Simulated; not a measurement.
## LaMgNi4

The computed numbers are results of r²SCAN, scalar-relativistic (collinear spin) in a plane-wave PAW code at 500 eV, Γ-centred 8×8×8 mesh, 0.05 eV Gaussian smearing; PAW files: the program's generated set soft_2.

```xyz
6
Lattice="0.0000 3.5402 3.5402 3.5402 0.0000 3.5402 3.5402 3.5402 0.0000" Properties=species:S:1:pos:R:3 pbc="T T T"
La    0.0000    0.0000    0.0000
Mg    5.3103    5.3103    5.3103
Ni    4.4114    2.6690    4.4114
Ni    2.6690    2.6690    2.6690
Ni    4.4114    4.4114    2.6690
Ni    2.6690    4.4114    4.4114
```

The chain of runs began from a structure of the Materials Project database, expanded in volume; all values here are this work's own. Such entries can be computed or ordered models and not known phases.

Magnetic state: ferromagnetic, site spin moments Ni 0.23 μB.

The run above is the reference. The same cell was run again with other input settings; several of them aren't fit for production, so the rows show the settings' effect and aren't properties of the material.

```tsv
keys changed	outcome	ΔE (meV/atom)	P (GPa)	gap on the mesh (eV)	cell moment (μB)	largest force component (eV/Å)	SCF iterations	rough core-seconds	new warnings
none (reference)	converged	0.0	0.0	metal	0.71	0.005	–	–	–
scf.algorithm: "density_mixing"; basis.ecutwfc: 500 → "450 eV"	converged	2.4	0.0	metal	0.71	0.004	20	70	cutoff below recommended
scf.algorithm: "density_mixing"; basis.xc_grid: 2	converged	0.0	0.0	metal	0.71	0.005	20	70	–
basis.ecutrho_ratio: 4 → 6; scf.mixing.algorithm: "broyden"; scf.mixing.beta: 0.3; scf.mixing.ndim: 4	converged	0.0	0.0	metal	0.71	0.005	22	90	–
```

These changes also left energy (to 0.1 meV/atom), pressure, gap, moment and forces as in the reference: scf.convergence.dr2_threshold: 1e-11.

ΔE is the energy with the smearing extrapolated to zero. It is left out where the change alters the Hamiltonian or the spin treatment. The varied runs start from atomic densities (corrected by the program's trained start where that serves), with the default search for lower states unless a row changes it, while the reference went on from a saved state, so a magnet may end in another state whatever the setting.

Q: What happens with these changes: kpoints.mp_grid.grid: [8, 8, 8] → [3, 3, 3]; basis.ecutwfc: 500 → "300 eV"?

A: outcome converged, ΔE (meV/atom) 160.8, P (GPa) 0.6, gap on the mesh (eV) metal, cell moment (μB) 0.33, largest force component (eV/Å) 0.018, SCF iterations 21, rough core-seconds 12, new warnings cutoff below recommended.

Q: What happens with these changes: basis.ecutwfc: 500 → "14.7 Ry"; basis.xc_grid: 2?

A: outcome converged, ΔE (meV/atom) 10578.6, P (GPa) -1.7, gap on the mesh (eV) metal, cell moment (μB) 0.00, largest force component (eV/Å) 0.478, SCF iterations 24, rough core-seconds 30, new warnings cutoff below recommended; seeded moment not kept.

1 further run (cut off, refused for memory, with changed atoms or starts, or in doubt) is left out.

Of the reference: For elements this heavy, spin–orbit coupling would shift levels and gaps; it isn't included here. The run wasn't fully tested for a lower electronic state. So small a moment in a metal hangs on mesh and smearing, and semilocal functionals can overstate it, so the real crystal may have none. Site moments are of spin, integrated over atomic spheres.

Hardware for the timed runs behind this: 4 threads of Intel Xeon Platinum 8488C (Sapphire Rapids). The hosts were shared with other jobs. The program was a development build.
